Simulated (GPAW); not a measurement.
LaSe:

```
CELL_PARAMETERS angstrom
0.00000 3.03000 3.03000
3.03000 0.00000 3.03000
3.03000 3.03000 0.00000
ATOMIC_POSITIONS crystal
La 0.00000 0.00000 0.00000
Se 0.50000 0.50000 0.50000
```

| Item | Value |
| --- | --- |
| Program | GPAW 26.7.0 |
| Task | relaxation of cell and atoms |
| Functional | LDA |
| Potentials or basis | the program's PAW data sets (release 1.2.1) made for this functional |
| Cutoff | 800 eV |
| Basis | pw |
| k mesh | 8 × 8 × 8 |
| Occupations | fermi-dirac, width 0.05 eV |
| Spin | no spin polarisation |

At the start: pressure -3.0 GPa; volume 27.82 Å³/atom.

Problem. Where does the relaxation end?

Solution. Over 4 steps the energy falls by 10.6 meV/atom and the volume is 26.73 Å³/atom (-3.9 %); space group Fm-3m (No. 225, to 0.05 Å).

Step by step:
| step | energy change (eV) | largest force (eV/Å) | pressure (GPa) | volume (Å³) |
| --- | --- | --- | --- | --- |
| 1 | 0.0000 | 0.0000 | -3.00 | 55.64 |
| 2 | -0.0074 | 0.0000 | -2.46 | 55.20 |
| 3 | -0.0168 | 0.0000 | -1.42 | 54.43 |
| 4 | -0.0212 | 0.0000 | -0.01 | 53.47 |

Final structure:
```
La Se
1.0
     0.00000    2.99012    2.99012
     2.99012    0.00000    2.99012
     2.99012    2.99012    0.00000
La Se
1 1
Direct
  0.00000 0.00000 0.00000
  0.50000 0.50000 0.50000
```

Caveat: one-centre terms of the f shell are cut off; the real-space grid changes only in steps as the cell moves.

The LDA cell relaxation behind this (2 atoms in its input) needed 2.2 min of wall time on one thread of Arm Neoverse V1. The host was shared with other jobs, which can slow a run.
